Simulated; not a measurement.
# CdPS3 (R3): tuning threads

Aim: find the choice of threads that runs CdPS3 fastest, at PBE. This setting moves, with any that are tied to it; all else stays.

All numbers are computed with an electronic-structure code; they aren't measurements. Logs are shortened: lines on timing, memory, paths and dates and some standing lists are left out, and cuts for length are marked.

**1. The structure**

Symmetry: R3, No. 146, trigonal system. The conventional cell has a = 6.224 Å, b = 6.224 Å, c = 19.490 Å, α = 90.00°, β = 90.00°, γ = 120.00°. Around Cd (site symmetry 3) lie 6 S at 2.71 to 2.75 Å. Around Cd (site symmetry 3) lie 6 S at 2.71 to 2.73 Å. S (site symmetry 1) is surrounded by 1 P at 2.02 Å. S (site symmetry 1) is surrounded by 1 P at 2.05 Å. Around P (site symmetry 3) lie 3 S at 2.02 Å and 1 P at 2.23 Å. P (site symmetry 3) has 3 S at 2.05 Å and 1 P at 2.23 Å as nearest neighbours.

Measurements of this composition are mostly on another form, of space group No. 12.

**2. With threads 56**

Input file input.yaml:

```yaml
crystal:
  lattice:
    - [3.112, 1.7967140377, 6.4966666667]
    - [-3.112, 1.7967140377, 6.4966666667]
    - [0.0, -3.5934280754, 6.4966666667]
  atoms:
    - { symbol: Cd, position: [0.6713133333, 0.6713133333, 0.6713133333] }
    - { symbol: Cd, position: [0.3291, 0.3291, 0.3291] }
    - { symbol: S, position: [0.6061, 0.9049, 0.2303] }
    - { symbol: S, position: [0.9049, 0.2303, 0.6061] }
    - { symbol: S, position: [0.2303, 0.6061, 0.9049] }
    - { symbol: S, position: [0.3965, 0.0987, 0.7651] }
    - { symbol: S, position: [0.0987, 0.7651, 0.3965] }
    - { symbol: S, position: [0.7651, 0.3965, 0.0987] }
    - { symbol: P, position: [0.9423666667, 0.9423666667, 0.9423666667] }
    - { symbol: P, position: [0.0566666667, 0.0566666667, 0.0566666667] }
kpoints:
  mp_grid: { grid: [5, 5, 5] }
scf:
  occupations: { method: fermi_dirac, width: 0.05 }
hamiltonian:
  xc: pbe
  pseudopotentials: { kind: all_electron, lapw: { basis_error: 0.002 } }
output:
  forces: true
  stress: true
  eigenvalues: true
```

Potentials or basis: all-electron LAPW, scalar-relativistic.

Launch:

```console
$ dft run input.yaml --threads 56 --pin off --max-ram 65536MiB --backend cpu --events-out ev --progress --plain --runs-dir out
```

Wall time 13 s (56 threads of Arm Neoverse N1, host not shared); peak memory 3.8 GiB.

Results (log left out):

| Quantity | Value |
| --- | --- |
| Free energy | -388268.8946 eV |
| Pressure | 2.5 GPa |
| Largest force | 0.378 eV/Å |
| Band gap on the k mesh | 1.90 eV, indirect (least direct gap 2.27 eV) |

**3. With threads 32**

input.yaml is that of step 2.

Potentials or basis: all-electron LAPW, scalar-relativistic.

Launch:

```console
$ dft run input.yaml --threads 32 --pin off --max-ram 65536MiB --backend cpu --events-out ev --progress --plain --runs-dir out
```

It took 19 s on 32 threads of Arm Neoverse N1, host not shared; peak memory 3.6 GiB.

It converged, with:

```yaml
Free_energy: -388268.8946 eV
Pressure: 2.5 GPa
Largest_force: 0.378 eV/Å
Band_gap_on_the_k_mesh: 1.90 eV, indirect (least direct gap 2.27 eV)
```

**4. With threads 16**

input.yaml is that of step 3.

Launch:

```console
$ dft run input.yaml --threads 16 --pin off --max-ram 65536MiB --backend cpu --events-out ev --progress --plain --runs-dir out
```

It took 35 s on 16 threads of Arm Neoverse N1, host not shared; peak memory 2.2 GiB.

It converged, with:

```
Free energy            : -388268.8946 eV
Pressure               : 2.5 GPa
Largest force          : 0.378 eV/Å
Band gap on the k mesh : 1.90 eV, indirect (least direct gap 2.27 eV)
```

**5. With threads 8**

input.yaml is that of step 4.

Launch:

```console
$ dft run input.yaml --threads 8 --pin off --max-ram 65536MiB --backend cpu --events-out ev --progress --plain --runs-dir out
```

It took 65 s on 8 threads of Arm Neoverse N1, host not shared; peak memory 1.7 GiB.

The run converged. Its results:

```
Free energy            : -388268.8946 eV
Pressure               : 2.5 GPa
Largest force          : 0.378 eV/Å
Band gap on the k mesh : 1.90 eV, indirect (least direct gap 2.27 eV)
```

**6. With threads 4**

input.yaml is that of step 5.

Potentials or basis: all-electron LAPW, scalar-relativistic.

Launch:

```console
$ dft run input.yaml --threads 4 --pin off --max-ram 65536MiB --backend cpu --events-out ev --progress --plain --runs-dir out
```

Log:

```text
Warning: RAYON_NUM_THREADS=56 ignored (pool sized by the plan → 4); use --threads N
LAPW: plane waves up to 8.583 Å⁻¹, error target 2.0e-3 eV per atom; small_component_spin mean_spin; P in spheres of 1.021 Å, 13 of its electrons in bands, Dirac shells []; S in spheres of 1.000 Å, 14 of its electrons in bands, Dirac shells []; Cd in spheres of 1.310 Å, 20 of its electrons in bands, Dirac shells [] (how accurate: hamiltonian.pseudopotentials.lapw.basis_error, Limitations)
Engine: dft, aarch64-unknown-linux-gnu
Pseudopotentials: kind: all_electron
Pseudopotential: Cd, LAPW, valence charge 20, lapw/all_electron/scalar/gaussian/Cd, Koelling and Harmon's equation, gaussian nucleus
Pseudopotential: S, LAPW, valence charge 14, lapw/all_electron/scalar/gaussian/S, Koelling and Harmon's equation, gaussian nucleus
Pseudopotential: P, LAPW, valence charge 13, lapw/all_electron/scalar/gaussian/P, Koelling and Harmon's equation, gaussian nucleus
Functional definition: PBE
  parameter kappa = 0.804
  parameter beta = 0.06672455060314922
  exchange = pbe_x(kappa = kappa, mu = beta*pi^2/3)
  correlation = pbe_c(beta = beta)
Crystal: 10 atoms, lattice volume = 217.952 Å³
Basis set: ecut = 280.6531420147214 eV, 2351 PW (Γ), FFT grids on a1−a3, a2−a3, a3, exchange–correlation at level 2
[... 40 lines left out ...]
  Basis errors (estimates in eV, not in F): energy 1.0e-3 per atom: plane waves 9.6e-4 (5.8e-4 summed), levels above the bands 1.2e-59, relativity 4.1e-8, radial functions 6.1e-5, core shells 2.5e-6; eigenvalues (radial functions only) 4.6e-6; not estimated: angular momenta, meshes, grids; target (lapw.basis_error) 2.0e-3; muffin-tin radii P 1.021 Å, S 1.000 Å, Cd 1.310 Å
--- Forces (eV/Å), atoms counted from 1 ---
  atom   1  Cd    -0.00000000     0.00000000     0.03707070
  atom   2  Cd    -0.00000000    -0.00000000     0.00074070
  atom   3  S     -0.13362132    -0.30250051    -0.18263649
  atom   4  S     -0.19516246     0.26696971    -0.18263649
  atom   5  S      0.32878378     0.03553080    -0.18263649
  atom   6  S     -0.05250755    -0.16717334     0.00644372
  atom   7  S     -0.11852258     0.12905954     0.00644372
  atom   8  S      0.17103013     0.03811379     0.00644372
  atom   9  P      0.00000000     0.00000000     0.13214576
  atom  10  P      0.00000000    -0.00000000     0.35861924
  max |Σ_I F_I| component: 1.92e-6 eV/Å
--- Stress (GPa, compression-positive) ---
        2.386310      -0.000000      -0.000000
       -0.000000       2.386310      -0.000000
        0.000000       0.000000       2.740691
  P = ⅓ Tr σ = 2.5044 GPa (25.044 kbar)
--- Band table (eV; the first three rows and the last of 23) ---
  k-point 0: bands = ["-197.8304", "-197.8304", "-197.8304", "-197.8240", "-197.8240", "-197.8240", "-162.5428", "-162.5276", "-142.7152", "-142.7152", "-142.7152", "-142.7040", "-142.7040", "-142.7040", "-142.5585", "-142.5585", "-142.5585", "-142.5518", "-142.5518", "-142.5518", "-142.5410", "-142.5410", "-142.5410", "-142.5353", "-142.5353", "-142.5353", "-113.0442", "-113.0442", "-113.0427", "-113.0288", "-113.0251", "-113.0251", "-94.4863", "-94.4758", "-55.5700", "-55.5700", "-55.5597", "-55.5597", "-55.5438", "-55.5335", "-8.5740", "-7.3515", "-5.4420", "-5.4420", "-5.1737", "-5.1737", "-2.7252", "-0.7493", "-0.7273", "-0.7273", "-0.6083", "-0.6083", "-0.5289", "-0.4215", "-0.4215", "-0.3784", "-0.3784", "-0.3550", "0.7727", "2.2273", "2.2273", "2.3145", "2.3145", "3.7105", "4.5899", "4.8956", "4.9903", "4.9903", "5.3808", "5.7988", "5.7988", "6.1073", "6.1073", "6.6308", "6.6308", "8.9042", "10.2050", "10.6922", "10.6922", "10.9861", "11.3076", "11.9360", "12.0097", "12.0097", "13.0793", "13.0793", "13.2205", "13.2205", "14.0334", "14.7058"]
  k-point 1: bands = ["-197.8304", "-197.8304", "-197.8304", "-197.8240", "-197.8240", "-197.8240", "-162.5428", "-162.5276", "-142.7152", "-142.7152", "-142.7152", "-142.7040", "-142.7040", "-142.7040", "-142.5585", "-142.5585", "-142.5585", "-142.5518", "-142.5518", "-142.5518", "-142.5410", "-142.5409", "-142.5409", "-142.5353", "-142.5353", "-142.5353", "-113.0441", "-113.0441", "-113.0427", "-113.0288", "-113.0251", "-113.0251", "-94.4863", "-94.4758", "-55.5700", "-55.5699", "-55.5598", "-55.5597", "-55.5438", "-55.5335", "-8.5283", "-7.3374", "-5.5739", "-5.4437", "-5.2322", "-5.2204", "-2.5479", "-1.0892", "-0.6927", "-0.6772", "-0.5979", "-0.5223", "-0.5034", "-0.4477", "-0.3898", "-0.3732", "-0.3692", "-0.0703", "0.9125", "2.0595", "2.1100", "2.3469", "2.5431", "4.0552", "4.3303", "4.6922", "4.9692", "5.0905", "5.2206", "5.5712", "5.6211", "6.0115", "6.2323", "6.3780", "6.6631", "9.5925", "10.3375", "10.5923", "10.6965", "10.9184", "10.9815", "11.6196", "12.1258", "12.2165", "13.0758", "13.2222", "13.3134", "13.5761", "14.2279", "14.5951"]
  k-point 2: bands = ["-197.8304", "-197.8304", "-197.8304", "-197.8240", "-197.8240", "-197.8240", "-162.5428", "-162.5276", "-142.7152", "-142.7152", "-142.7152", "-142.7040", "-142.7040", "-142.7040", "-142.5585", "-142.5585", "-142.5585", "-142.5518", "-142.5518", "-142.5518", "-142.5409", "-142.5409", "-142.5409", "-142.5353", "-142.5353", "-142.5353", "-113.0441", "-113.0441", "-113.0427", "-113.0288", "-113.0251", "-113.0251", "-94.4863", "-94.4758", "-55.5700", "-55.5699", "-55.5598", "-55.5597", "-55.5438", "-55.5335", "-8.4481", "-7.3149", "-5.7728", "-5.4459", "-5.3211", "-5.3003", "-2.2654", "-1.3116", "-0.6373", "-0.6027", "-0.5991", "-0.5474", "-0.5383", "-0.4377", "-0.3967", "-0.3704", "-0.3639", "0.3591", "1.2037", "1.9373", "2.0646", "2.4815", "2.8908", "3.3676", "4.1869", "4.3898", "4.7226", "5.0173", "5.3190", "5.5080", "5.8287", "5.9244", "6.1864", "6.6185", "6.7300", "9.8640", "10.2408", "10.3431", "10.5134", "10.7151", "10.9588", "11.4828", "12.1944", "12.4140", "12.7158", "13.0522", "13.7110", "14.2372", "14.4704", "14.5878"]
  k-point 22: bands = ["-197.8304", "-197.8304", "-197.8304", "-197.8240", "-197.8240", "-197.8240", "-162.5428", "-162.5276", "-142.7152", "-142.7152", "-142.7152", "-142.7040", "-142.7040", "-142.7040", "-142.5586", "-142.5586", "-142.5585", "-142.5519", "-142.5518", "-142.5518", "-142.5410", "-142.5409", "-142.5409", "-142.5353", "-142.5353", "-142.5353", "-113.0441", "-113.0441", "-113.0427", "-113.0288", "-113.0251", "-113.0251", "-94.4863", "-94.4758", "-55.5700", "-55.5699", "-55.5598", "-55.5597", "-55.5438", "-55.5335", "-8.4684", "-7.4460", "-5.5718", "-5.4657", "-5.2267", "-5.2054", "-2.3626", "-1.1300", "-0.6906", "-0.6777", "-0.5928", "-0.5230", "-0.5066", "-0.4503", "-0.3943", "-0.3734", "-0.3702", "-0.1613", "0.9540", "2.0252", "2.2243", "2.4674", "2.5244", "3.9842", "4.3193", "4.5304", "4.7631", "5.0208", "5.1910", "5.6142", "5.6714", "5.9883", "6.1241", "6.3056", "6.6353", "9.7676", "10.2913", "10.6504", "10.9320", "11.1258", "11.2376", "11.7654", "12.1871", "12.3545", "13.0730", "13.1993", "13.4296", "13.6813", "14.1797", "14.3715"]
```

Run time: 2.1 min. Hardware: 4 threads of Arm Neoverse N1, host not shared; peak memory 1.3 GiB.

Results:

| Property | Result |
| --- | --- |
| Free energy | -388268.8946 eV |
| Pressure | 2.5 GPa |
| Largest force | 0.378 eV/Å |
| Band gap on the k mesh | 1.90 eV, indirect (least direct gap 2.27 eV) |

**7. Summary**

| threads | energy less the last converged row (meV/atom) | SCF cycles | wall time (s) | peak memory (GiB) |
| --- | --- | --- | --- | --- |
| 56 | 0.00 | 10 | 13 | 3.8 |
| 32 | 0.00 | 10 | 19 | 3.6 |
| 16 | 0.00 | 10 | 35 | 2.2 |
| 8 | 0.00 | 10 | 65 | 1.7 |
| 4 | 0.00 | 10 | 130 | 1.3 |

Fastest here: 56 (13 s); slowest of those that converged: 4 (130 s). These are single runs, one after another on one machine, so differences under about a fifth mean little.

Caveats: an odd mesh through Γ misses points on the zone boundary, where band edges often lie.
